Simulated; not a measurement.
TiFe, 2 atoms in the cell. It takes space group Pm-3m (No. 221, cubic). Conventional cell: a = 2.976 Å, b = 2.976 Å, c = 2.976 Å, α = 90.00°, β = 90.00°, γ = 90.00°. Fe (site symmetry m-3m) is surrounded by 8 Ti at 2.58 Å. Around Ti (site symmetry m-3m) lie 8 Fe at 2.58 Å. 

```yaml
Program: an electronic-structure code
Task: band structure
Functional: PBEsol
Potentials_or_basis: built-in PAW
Cutoff: "420 eV (not typed: the program's choice for these potentials)"
k_mesh: 9 × 9 × 9
Occupations: fermi-dirac, width 0.05 eV
Spin: collinear spin, ferromagnetic start
Starting_moments: "[3.0, 1.0] μB"
Path: "[[\"G\", \"X\", \"M\", \"G\", \"R\", \"X\"], [\"M\", \"R\"]]"
Points_for_each_segment_of_the_path: 14
```

Potentials or basis: built-in PAW.

Launch:

```sh
$ dft run input.yaml --threads 2 --pin off --max-ram 5632MiB --backend cpu --events-out ev --progress --plain --runs-dir out
```

Hardware: 2 threads of Intel(R) Xeon(R) Platinum 8488C (Sapphire Rapids), on a shared host.

Question: How long does it take, and how much memory?

Answer: Wall time 2.4 s on 2 threads of Intel(R) Xeon(R) Platinum 8488C (Sapphire Rapids) (shared host), peak memory 0.4 GiB. Counts: scf iterations 13, plane waves 485, k points 35, bands 20.
